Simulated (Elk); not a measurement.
# Eigenvalues along a path: a virtual crystal with nuclear charges 40.90, 1.00, 1.00

```
cell (Å)
  0.0000 2.2815 2.2815
  2.2815 0.0000 2.2815
  2.2815 2.2815 0.0000
atom  nuclear charge  fractional position
  1  40.90  0.0000 0.0000 0.0000
  2  1.00  0.2500 0.2500 0.2500
  3  1.00  0.7500 0.7500 0.7500
```

The cell is entry 9009022 of the Crystallography Open Database, unrelaxed.

Computed with Elk 11.2.3 (with local patches); functional PBE, scalar-relativistic. Settings: a Γ-centred 12×12×12 k mesh, Fermi–Dirac smearing of 0.054 eV, R·Kmax = 7.5, lmax = 8, sphere radii Z=40.90 2.30, H 1.24 bohr, no spin polarisation. Methods: all-electron APW+lo with Dirac cores.

This run: nuclear charge of Nb moved to 40.9.

Fractional nuclear charges stand for the mean of neighbouring elements (virtual-crystal approximation).

Elk's basis wasn't converged run by run.

Path points, in fractions of the reciprocal vectors: Γ (0.000, 0.000, 0.000), X (0.500, 0.000, 0.500), U (0.625, 0.250, 0.625), K (0.375, 0.375, 0.750), L (0.500, 0.500, 0.500), W (0.500, 0.250, 0.750). The distance column jumps between branches of the path. Levels in eV from the Fermi level; bands 5 to 11, counted from the lowest band of the run. The gap is zero.

```
# k(1/Å) point b5 b6 b7 b8 b9 b10 b11
0.000 Γ -10.69 -1.28 -1.28 -1.28 -1.28 1.36 1.36
0.197 - -10.51 -2.91 -1.17 -1.17 0.55 1.11 1.42
0.393 - -9.96 -4.31 -0.81 -0.81 0.41 1.61 2.53
0.590 - -9.12 -5.47 -0.60 -0.23 -0.23 1.90 4.60
0.787 - -8.06 -6.38 -1.71 0.56 0.56 2.25 6.63
0.984 - -7.04 -6.90 -2.75 1.52 1.52 2.58 8.43
1.180 - -7.43 -5.79 -3.68 2.50 2.50 2.83 7.94
1.377 X -7.57 -5.05 -4.32 2.92 3.00 3.00 7.22
1.539 - -7.50 -5.16 -4.21 2.62 2.92 3.23 6.49
1.702 - -7.33 -5.43 -3.88 1.98 2.67 3.85 5.36
1.864 U -7.14 -5.76 -3.39 1.31 2.29 4.48 4.72
2.707 K -7.14 -5.76 -3.39 1.31 2.29 4.48 4.72
2.890 - -7.07 -6.06 -2.80 0.70 1.73 4.03 5.82
3.072 - -7.29 -6.19 -2.25 0.31 1.11 3.91 6.68
3.255 - -7.85 -6.08 -1.72 0.16 0.48 3.32 6.72
3.437 - -8.60 -5.69 -1.22 -0.11 0.24 2.41 5.68
3.620 - -9.39 -5.01 -0.93 -0.60 0.51 1.69 4.05
3.802 - -10.08 -4.03 -0.98 -0.97 0.89 1.39 2.23
3.985 - -10.53 -2.78 -1.21 -1.19 0.41 1.22 1.35
4.168 Γ -10.69 -1.28 -1.28 -1.28 -1.28 1.36 1.36
4.366 - -10.50 -2.89 -1.19 -1.19 0.57 1.28 1.28
4.565 - -9.98 -4.19 -0.97 -0.97 1.16 1.16 2.52
4.764 - -9.28 -5.06 -0.85 -0.85 1.30 1.30 4.20
4.963 - -8.69 -5.37 -0.94 -0.94 1.84 1.84 5.00
5.161 - -8.45 -5.16 -1.08 -1.08 2.47 2.47 5.08
5.360 L -8.42 -4.97 -1.14 -1.14 2.76 2.76 5.10
5.522 - -8.30 -5.09 -1.34 -1.02 2.71 2.86 5.56
5.685 - -7.97 -5.40 -1.81 -0.67 2.56 3.20 5.93
5.847 - -7.51 -5.78 -2.33 -0.15 2.34 3.73 5.63
6.009 - -7.00 -6.13 -2.77 0.32 2.27 4.31 5.37
6.171 - -6.61 -6.37 -3.05 0.43 2.66 4.78 5.14
6.334 W -6.45 -6.45 -3.14 0.40 3.01 4.97 4.97
6.506 - -6.90 -5.96 -3.38 0.81 3.01 4.23 5.73
6.678 - -7.26 -5.51 -3.84 1.71 3.01 3.60 6.44
6.850 - -7.49 -5.18 -4.19 2.57 3.01 3.16 6.97
7.022 X -7.57 -5.05 -4.32 2.92 3.00 3.00 7.22
```

Time and hardware: the Elk run behind this (3 atoms in its input) took 63 s on one thread of Arm Neoverse V1. Command: `OMP_NUM_THREADS=1 elk`. The host was shared with other jobs.
